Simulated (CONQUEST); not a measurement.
Crystal: InP.

```
CELL_PARAMETERS angstrom
4.14435 0.00000 0.00000
0.00000 4.14435 0.00000
0.00000 0.00000 5.86100
ATOMIC_POSITIONS crystal
In 0.48776 0.50798 0.49967
In 0.98776 0.00798 0.99967
P 0.01585 0.50480 0.25067
P 0.51585 0.00480 0.75067
```

The cell isn't the ideal one: atoms moved at random, drawn with an rms of 0.05 Å.

Base run:

| Item | Value |
| --- | --- |
| Program | CONQUEST 1.3 |
| Functional | PBE |
| Potentials or basis | PseudoDojo NC PBE, DZP, multi-site functions of range 12 bohr, grid cutoff 120 Ha |
| k mesh | 7 × 7 × 5 |
| Occupations | fermi-dirac, width 0.05 eV |
| Spin | no spin polarisation |

Its results: band gap on the k mesh 0.56 eV; pressure 4.4 GPa; largest force 1.097 eV/Å.

**Question.** The run is repeated on the same cell with these changes: potentials or basis from PseudoDojo NC PBE, DZP, multi-site functions of range 12 bohr, grid cutoff 120 Ha to PseudoDojo NC PBE, DZP, multi-site functions of range 6.5 bohr, grid cutoff 120 Ha. What comes out?

**Answer.** Band gap on the k mesh 0.64 eV; pressure 6.1 GPa; largest force 1.105 eV/Å.

Caveats: multi-site functions contract the basis, which raises the energy a little and makes forces and stress less exact; spin-orbit coupling is left out, which moves the levels of the heavy elements; the basis of atomic orbitals isn't converged, which shifts pressures, moduli and gaps; an odd mesh through Γ misses points on the zone boundary, where band edges often lie (some runs); the box holds several primitive cells, so bands are folded and the points are those of the box's own zone (some runs).

Of two timed runs behind this (PBE single point), the shorter took 54 s of wall time and the longer 1.7 min, on one thread of AMD EPYC 9R14 (Zen 4). Launch command: `Conquest`. The hosts were shared, so the times are rough.
